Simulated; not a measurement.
**Li2HClO, one structure, two calculations**

Cell: a computed structure from the Materials Project (it need not be an observed phase) whose atoms were relaxed with PBE, the cell held.

```
CELL_PARAMETERS angstrom
9.53079 0.00000 0.00000
0.00000 5.55775 0.00000
0.00000 0.00000 5.84402
ATOMIC_POSITIONS crystal
Li 0.88029 0.00021 0.56890
Li 0.38029 0.49979 0.93110
Li 0.11971 0.50021 0.43110
Li 0.61971 0.99979 0.06890
Li 0.11971 0.99979 0.43110
Li 0.61971 0.50021 0.06890
Li 0.88029 0.49979 0.56890
Li 0.38029 0.00021 0.93110
H 0.55932 0.25000 0.73971
H 0.05932 0.25000 0.76029
H 0.44068 0.75000 0.26029
H 0.94068 0.75000 0.23971
Cl 0.69994 0.25000 0.38940
Cl 0.19994 0.25000 0.11060
Cl 0.30006 0.75000 0.61060
Cl 0.80006 0.75000 0.88940
O 0.52274 0.25000 0.89569
O 0.02274 0.25000 0.60431
O 0.47726 0.75000 0.10431
O 0.97726 0.75000 0.39569
```

Atom numbers follow the list; atoms alike are taken as one site, whose name carries the number of the first.

First run. All values are calculated (DFT, PBE, plane waves and PAW, scalar-relativistic, 420 eV cutoff, Γ-centred 3×5×4 k-points, Fermi–Dirac smearing 0.02 eV), not measured.

| site | atom | V_zz (10²¹ V/m²) | η |
| --- | --- | --- | --- |
| Li | 1 | -0.18 | 0.92 |
| H | 9 | 4.09 | 0.00 |
| Cl | 13 | -2.79 | 0.74 |
| O | 17 | 12.12 | 0.03 |

Second run. The same atoms and settings, except that the functional is r2SCAN and the cutoff is 500 eV.

Problem. Given the first result, estimate the second.

Solution. 

```csv
site,atom,V_zz,η,change of V_zz
Li,1,-0.18,0.91,0.00
H,9,4.02,0.00,-0.07
Cl,13,-2.58,0.57,+0.21
O,17,12.58,0.03,+0.46
```

The largest change of V_zz is on O, from 12.12 to 12.58. In per cent, |V_zz| changes by -2 on H, -8 on Cl, +4 on O (all sites that start above 0.5). Where |V_zz| stays above 0.1, η moves most on Cl, from 0.74 to 0.57.

With these PAW files V_zz is typically within 2 to 3 % of all-electron values, but misses above 10 % occur on Li.
For the second run: The largest force is 0.5 eV/Å, so the atoms aren't at the calculated equilibrium and relaxing them would move these values.

Run times: of two timed runs behind this (inputs of 20 atoms), the shorter took 52 s of wall time and the longer 56 s, on one thread of Arm Neoverse V2. Launch command: `dft run input.yaml --threads 1 --pin off --max-ram 2560MiB --backend cpu --events-out ev --progress --plain --runs-dir out`. The hosts were shared, so the times are rough. The program was a development build.
